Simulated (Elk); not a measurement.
# TmMg: near-edge spectrum at the Mg K edge

```yaml
crystal:
  lattice:
    - [3.74697, 0.00000, 0.00000]
    - [0.00000, 3.74697, 0.00000]
    - [0.00000, 0.00000, 3.74697]
  atoms:
    - { symbol: Tm, position: [0.50000, 0.50000, 0.50000] }
    - { symbol: Mg, position: [0.00000, 0.00000, 0.00000] }
```

Atom numbers follow the list: Tm1, Mg2.

Structure from Materials Project entry mp-1505 (possibly hypothetical), not relaxed further.

Semilocal functionals without a Hubbard term describe localised f shells poorly; where the shell is localised, the real material differs.

Runs of this kind can end on a higher state of the open shell or of the magnetic order, so this needn't be the ground state of the method.

No spin–orbit coupling, which matters for the heavy atoms here.

Theory: DFT, PBE, all-electron APW+lo, Dirac cores, scalar-relativistic bands (Elk 11.2.3 with local patches).

Numerical set-up: a Γ-centred 8×8×8 k mesh, Fermi–Dirac smearing of 0.272 eV, R·Kmax = 8 on the mean sphere radius, lmax = 10, spin-polarised from start moments Tm1 up, ending with a cell moment of 1.25 μB; Elk's stock basis has no local orbital for empty d or f shells, so empty levels can lie too high; no run of a second program bears this one out, and levels, gaps and moments can depend on Elk's basis and start.

The Mg 1s shell is put among the bands by a local orbital, and Im ε is summed over dipole transitions between independent particles: no core hole and no many-body shifts, Lorentzian width 0.27 eV, then smoothed by a Gaussian of σ = 0.45 eV. The mean is that of the xx, yy and zz components. Energies count from the threshold (the core level to the lowest empty state), 1255 eV on the Kohn–Sham scale; measured edges lie higher. Heights depend on the basis, and the smearing of the occupations adds weight just under the threshold. Peak positions grow less certain, by 1 to 2 eV, past some 12 eV over an onset, and fine ripples come from the finite k mesh.

Intensity scaled to 100 at the maximum of the mean:

| E − threshold (eV) | mean |
| --- | --- |
| -1.5 | 4 |
| -0.5 | 17 |
| 0.4 | 33 |
| 1.4 | 30 |
| 2.3 | 44 |
| 3.3 | 35 |
| 4.2 | 21 |
| 5.2 | 27 |
| 6.1 | 44 |
| 7.1 | 52 |
| 8.1 | 60 |
| 9.0 | 66 |
| 10.0 | 80 |
| 10.9 | 100 |
| 11.9 | 91 |
| 12.8 | 100 |
| 13.8 | 78 |
| 14.7 | 66 |
| 15.7 | 45 |
| 16.6 | 35 |
| 17.6 | 31 |

**Question.** List the distinct peaks of the mean spectrum (prominence of 5 units or more within this range), on the full energy grid.

**Answer.** 2.7 eV (46), 11.1 eV (100), 12.8 eV (100).

Time and hardware: the Elk run behind this (2 atoms in its input) took 4.2 min on one thread (processor not recorded).
